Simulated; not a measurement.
Runs of the program on CoSi2. It takes space group Fm-3m (No. 225, cubic). Conventional cell: a = 5.356 Å, b = 5.356 Å, c = 5.356 Å, α = 90.00°, β = 90.00°, γ = 90.00°. Co (site symmetry m-3m) has 8 Si at 2.32 Å as nearest neighbours. Si (site symmetry -43m) has 4 Co at 2.32 Å as nearest neighbours.

```tsv
spin	fixed moment (μB)	k mesh	pressure (GPa)	moment (μB)
off	-	9 × 9 × 9	0.5	-
collinear, ferromagnetic start	1.0	7 × 7 × 7	4.8	1.00
collinear, ferromagnetic start	4.0	7 × 7 × 7	36.0	4.00
collinear, ferromagnetic start	2.5	7 × 7 × 7	20.0	2.50
collinear, program default start	0.0	7 × 7 × 7	0.4	0.00
collinear, ferromagnetic start	1.5	7 × 7 × 7	10.0	1.50
collinear, ferromagnetic start	3.0	7 × 7 × 7	(a)	3.00
collinear, ferromagnetic start	0.5	7 × 7 × 7	(b)	0.50
```

Alike in all rows: task single point; level PBE; potentials or basis built-in PAW; cell as given; cutoff (eV) 420; smearing fermi-dirac 0.05 eV.

**Question.** Estimate the missing entries.

**Answer.** (a) 25.4; (b) 1.2.

Caveats: the total moment is fixed, so each spin has its own Fermi level (some runs); the thresholds are loose for stress (some runs); the pressure on the cell as given is tens of GPa (some runs).

Time and hardware: 8 timed runs behind this (PBE single point; inputs of 3 atoms) took 1.1 to 2.1 s of wall time each (median 1.6 s), on 2 threads of Arm Neoverse V1. Launch command: `dft run input.yaml --threads 2 --pin off --max-ram 5632MiB --backend cpu --events-out ev --progress --plain --runs-dir out`. The hosts were shared, so the times are rough. The program was a development build.
